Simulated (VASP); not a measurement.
The system is AgO.

```
Ag O
1.0
     2.37559   -2.17839    0.00000
     2.37559    2.17839    0.00000
    -0.06281    0.00000    5.57566
Ag O
2 2
Cartesian
  1.1564 1.0892 2.7878
  1.1878 -1.0892 0.0000
  2.3599 2.1628 1.3939
  2.3285 -2.1628 4.1817
```

The cell comes from a database or a generator and needn't be the stable form of this composition.

```yaml
Program: VASP 6.6.1
Task: relaxation of cell and atoms
Functional: PBEsol
Potentials_or_basis: VASP PAW PBE potentials, release 64 (Ag, O)
Cutoff: 580 eV
k_mesh: 14 × 14 × 8
Occupations: gaussian, width 0.1 eV
Spin: no spin polarisation
```

At the start: pressure -2.4 GPa; volume 14.43 Å³/atom.

How do energy, volume and symmetry change on relaxing?

Over 26 steps the energy falls by 3.7 meV/atom and the volume is 14.25 Å³/atom (-1.2 %); space group P4_2/mmc (No. 131, to 0.05 Å).

The path:
| step | energy change (eV) | largest force (eV/Å) | pressure (GPa) | volume (Å³) |
| --- | --- | --- | --- | --- |
| 1 | 0.0000 | 0.0073 | -2.40 | 57.71 |
| 2 | -0.0058 | 0.0015 | 1.86 | 55.92 |
| 3 | -0.0097 | 0.0037 | 0.11 | 56.60 |
| 4 | -0.0097 | 0.0036 | 0.21 | 56.58 |
| 5 | -0.0104 | 0.0043 | 0.17 | 56.63 |
| 6 | -0.0116 | 0.0065 | 0.10 | 56.79 |
| 7 | -0.0117 | 0.0076 | 0.06 | 56.87 |
| 8 | -0.0120 | 0.0041 | -0.14 | 56.97 |
| 9 | -0.0121 | 0.0002 | -0.39 | 57.09 |
| 10 | -0.0122 | 0.0008 | -0.38 | 57.08 |
| 11 | -0.0124 | 0.0026 | -0.34 | 57.07 |
| 12 | -0.0128 | 0.0063 | -0.27 | 57.05 |
| 13 | -0.0134 | 0.0139 | -0.14 | 57.01 |
| 14 | -0.0141 | 0.0296 | 0.11 | 56.92 |
| 15 | -0.0141 | 0.0350 | 0.20 | 56.88 |
| 16 | -0.0145 | 0.0198 | -0.01 | 56.98 |
| 17 | -0.0146 | 0.0095 | -0.15 | 57.04 |
| 18 | -0.0147 | 0.0031 | 0.04 | 56.97 |
| 19 | -0.0147 | 0.0029 | 0.04 | 56.97 |
| 20 | -0.0147 | 0.0025 | 0.04 | 56.97 |
| 21 | -0.0147 | 0.0031 | 0.00 | 56.99 |
| 22 | -0.0147 | 0.0035 | -0.02 | 57.00 |
| 23 | -0.0147 | 0.0045 | -0.07 | 57.03 |
| 24 | -0.0147 | 0.0041 | -0.05 | 57.02 |
| 25 | -0.0147 | 0.0021 | 0.05 | 56.99 |
| 26 | -0.0147 | 0.0029 | 0.01 | 57.00 |

Final structure:
```
Ag O
1.0
     2.27604   -2.28845    0.00913
     2.27604    2.28845    0.00913
    -0.03860    0.00000    5.47193
Ag O
2 2
Direct
  0.00000 0.50000 0.50000
  0.50000 0.00000 0.00000
  0.00098 0.99902 0.25000
  0.99902 0.00098 0.75000
```

Caveat: the PAW data sets were made with another functional, which shifts forces and pressure a little.

The PBEsol cell relaxation behind this (4 atoms in its input) took 64 min of wall time on one MPI rank of Intel Xeon 6975P-C (Granite Rapids). Launch command: `mpirun -np 1 vasp_std > vasp.out`. The host was shared with other jobs.
